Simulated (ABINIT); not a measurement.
The system is TiNb.

```
Nb Ti
1.0
     1.64100   -2.31805    0.00000
     1.64100    2.31805    0.00000
     0.00000    0.00000    4.64595
Nb Ti
1 1
Direct
  0.00000 0.00000 0.00000
  0.50000 0.50000 0.50000
```

The cell comes from a database or a generator and needn't be the stable form of this composition.

- Program: ABINIT 10.8.3 (patched build)
- Task: relaxation of cell and atoms
- Functional: PBEsol
- Potentials or basis: PseudoDojo NC SR PBEsol v0.4.1 standard
- Cutoff: 1143 eV
- k mesh: 6 × 6 × 4
- Occupations: fermi-dirac, width 0.05 eV
- Spin: no spin polarisation

At the start: pressure -5.8 GPa; volume 17.67 Å³/atom.

Task: How do energy, volume and symmetry change on relaxing?

Result: Over 13 steps the energy falls by 15.8 meV/atom and the volume is 16.91 Å³/atom (-4.3 %); space group Cmmm (No. 65, to 0.05 Å).

The path:
| step | energy change (eV) | largest force (eV/Å) | pressure (GPa) | volume (Å³) |
| --- | --- | --- | --- | --- |
| 1 | 0.0000 | 0.0000 | -5.85 | 35.35 |
| 2 | -0.0187 | 0.0000 | -3.62 | 34.72 |
| 3 | -0.0294 | 0.0000 | 0.17 | 33.76 |
| 4 | -0.0294 | 0.0000 | 0.01 | 33.79 |
| 5 | -0.0296 | 0.0000 | -0.20 | 33.84 |
| 6 | -0.0300 | 0.0000 | -0.51 | 33.91 |
| 7 | -0.0307 | 0.0000 | -0.74 | 33.97 |
| 8 | -0.0310 | 0.0000 | -0.47 | 33.91 |
| 9 | -0.0313 | 0.0000 | 0.13 | 33.77 |
| 10 | -0.0314 | 0.0000 | 0.16 | 33.77 |
| 11 | -0.0315 | 0.0000 | 0.17 | 33.78 |
| 12 | -0.0316 | 0.0000 | 0.04 | 33.81 |
| 13 | -0.0316 | 0.0000 | 0.00 | 33.82 |

Final structure:
```xyz
2
Lattice="1.6481 -2.2326 0.0000 1.6481 2.2326 0.0000 0.0000 0.0000 4.5955" Properties=species:S:1:pos:R:3 pbc="T T T"
Nb    0.0000    0.0000    0.0000
Ti    1.6481    0.0000    2.2978
```

Caveat: the k mesh is coarse (spacing up to 0.39 Å⁻¹), so the values aren't converged.

The PBEsol cell relaxation behind this (2 atoms in its input) took 18 min of wall time on one thread of Arm Neoverse V1. Command: `abinit run.abi > log 2>&1`. The host was shared, so the time is rough.
